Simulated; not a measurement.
# SrN2

Level of theory: DFT, PBE, scalar-relativistic, no spin polarisation; plane waves to 420 eV with PAW datasets, 12×12×12 k-mesh, Gaussian smearing of 0.05 eV. The datasets are the program's generated set soft_2.

```
Sr N
1.0
    -1.92247    1.92247    3.14384
     1.92247   -1.92247    3.14384
     1.92247    1.92247   -3.14384
Sr N
1 2
Direct
  0.00000 0.00000 0.00000
  0.40062 0.40062 0.00000
  0.59938 0.59938 0.00000
```

The chain of runs began from a cell as deposited in COD, expanded in volume.

Q: Which orbitals carry the states at the Fermi level, and how many states are there?

A: Within 0.1 eV of it: N 2p 99 % (shares among the projected shells). The density of states at the Fermi level is about 1.5 states/eV per cell, averaged over 0.3 eV.

Density of states (tetrahedra, averaged over 0.5 eV; states/eV per cell of 3 atoms; energy in eV from the Fermi level; projections on Löwdin-orthogonalised atomic orbitals, summed over sites):

| E | total | N 2p | Sr 5s | N 2s | Sr 4p | Sr 4s |
| --- | --- | --- | --- | --- | --- | --- |
| -6.60 | 4.78 | 4.44 | 0.06 | 0.11 | 0.12 | 0.00 |
| -6.10 | 3.06 | 2.31 | 0.08 | 0.52 | 0.06 | 0.00 |
| -5.60 | 0.62 | 0.43 | 0.02 | 0.13 | 0.02 | 0.00 |
| -5.10 | 0.00 | 0.00 | 0.00 | 0.00 | 0.00 | 0.00 |
| -4.60 | 0.00 | 0.00 | 0.00 | 0.00 | 0.00 | 0.00 |
| -4.10 | 0.00 | 0.00 | 0.00 | 0.00 | 0.00 | 0.00 |
| -3.60 | 0.00 | 0.00 | 0.00 | 0.00 | 0.00 | 0.00 |
| -3.10 | 0.00 | 0.00 | 0.00 | 0.00 | 0.00 | 0.00 |
| -2.60 | 0.05 | 0.04 | 0.00 | 0.00 | 0.00 | 0.00 |
| -2.10 | 0.31 | 0.24 | 0.00 | 0.00 | 0.00 | 0.00 |
| -1.60 | 0.54 | 0.43 | 0.00 | 0.00 | 0.00 | 0.00 |
| -1.10 | 0.91 | 0.74 | 0.00 | 0.00 | 0.00 | 0.00 |
| -0.60 | 1.17 | 0.99 | 0.00 | 0.01 | 0.00 | 0.00 |
| -0.10 | 1.49 | 1.31 | 0.01 | 0.01 | 0.00 | 0.00 |
| 0.40 | 2.08 | 1.92 | 0.01 | 0.01 | 0.00 | 0.00 |
| 0.90 | 1.45 | 1.30 | 0.00 | 0.00 | 0.00 | 0.00 |
| 1.40 | 0.25 | 0.08 | 0.00 | 0.00 | 0.00 | 0.00 |
| 1.90 | 0.26 | 0.01 | 0.00 | 0.00 | 0.00 | 0.00 |
| 2.40 | 0.42 | 0.01 | 0.03 | 0.01 | 0.00 | 0.00 |
| 2.90 | 0.61 | 0.02 | 0.11 | 0.03 | 0.00 | 0.00 |
| 3.40 | 0.97 | 0.04 | 0.28 | 0.05 | 0.00 | 0.00 |
| 3.90 | 1.29 | 0.07 | 0.48 | 0.07 | 0.00 | 0.00 |

Run time: the PBE single point behind this (3 atoms in its input) took 20 s of wall time on 2 threads of Arm Neoverse V2, with a peak memory of 0.51 GiB. The command was `dft run input.yaml --threads 2 --pin off --max-ram 2662MiB --backend cpu --events-out ev --progress --plain --runs-dir out`. The host was shared, so the time is rough. The program was a development build.
